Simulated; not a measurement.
Au: the effect of target pressure

The system is Au.

```
Au
1.0
    -1.65727    1.65727    1.65727
     1.65727   -1.65727    1.65727
     1.65727    1.65727   -1.65727
Au
1
Direct
  0.00000 0.00000 0.00000
```

This isn't the form of Au at room conditions, which is fcc.

Alike in all runs:

| Property | Result |
| --- | --- |
| Program | unnamed code |
| Task | relaxation of cell and atoms |
| Functional | r2SCAN |
| Potentials or basis | built-in PAW |
| Cutoff | 500 eV (not typed: the program's choice for these potentials) |
| k mesh | 11 × 11 × 11 |
| Occupations | fermi-dirac, width 0.05 eV |
| Spin | no spin polarisation |

Each run relaxes the cell or the atoms first.

```csv
target pressure,relaxed volume (Å³/atom)
0 GPa,?
2 GPa,17.44
5 GPa,17.13
10 GPa,16.68
20 GPa,15.96
30 GPa,15.41
```

Q: What does the run with target pressure 0 GPa give?

A: Relaxed volume 17.67 Å³/atom.

Worked out: In Murnaghan's law V^(-B') rises as a straight line in P. The other rows fit best with B' = 5.5, V0 = 17.67 Å³/atom and B0 = 147 GPa, which gives 17.67 Å³/atom at 0 GPa, against the run's 17.67.

Caveats: the plane-wave basis is chosen anew once the cell has moved, so the energies of steps on either side of that aren't comparable; the PAW data sets come from PBE, with cores solved anew for the run's functional, which leaves a small shift of forces and pressure; the volume moved by over 15 % (some runs).

Cost: 6 timed runs behind this (r2SCAN cell relaxation) took 7.5 to 9.7 s of wall time each (median 8.2 s), on 2 threads of Intel Xeon at 2.7 GHz. Launch command: `dft run input.yaml --threads 2 --pin off --max-ram 5632MiB --backend cpu --events-out ev --progress --plain --runs-dir out`. The hosts were shared, and the program was a development build.
